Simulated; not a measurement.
The system is TiO2.

```xyz
6
Lattice="2.7060 -2.7067 0.0000 2.7060 2.7067 0.0000 -2.6335 0.0000 4.7966" Properties=species:S:1:pos:R:3 pbc="T T T"
Ti    0.7309   -1.9807    3.5975
Ti    2.0477    1.9807    1.1992
O     0.6963    0.6563    0.8018
O     2.0823   -0.6563    3.9949
O     3.3990    0.6563    1.5966
O    -0.6205   -0.6563    3.2001
```

The cell is a database's computed one.

Base run:

* Program: an electronic-structure code
* Functional: r2SCAN
* Potentials or basis: all-electron LAPW, scalar-relativistic
* Cutoff: 384 eV
* Density cutoff: 1534 eV
* Basis error allowed: 0.002 eV/atom
* k mesh: 8 × 8 × 6
* Occupations: fermi-dirac, width 0.05 eV
* Spin: no spin polarisation

Its results: band gap on the k mesh 2.44 eV, indirect (least direct gap 2.79 eV); pressure -6.5 GPa; largest force 0.230 eV/Å.

Task: The run is repeated on the same cell with these changes: functional from r2SCAN to PBEsol. What comes out?

Result: Band gap on the k mesh 2.03 eV, indirect (least direct gap 2.37 eV); pressure -7.6 GPa; largest force 0.234 eV/Å.

r2SCAN gives the wider gap, since meta-GGAs in the generalised Kohn-Sham scheme recover part of the derivative discontinuity.

Not every run made on this cell is shown here.

Wall times with 6 atoms in the input: r2SCAN band structure, 59 s; PBEsol band structure, 63 s. They ran on 4 threads of Intel Xeon at 2.7 GHz. The times give a sense of scale, and aren't a controlled comparison. The hosts were shared, and the program was a development build.
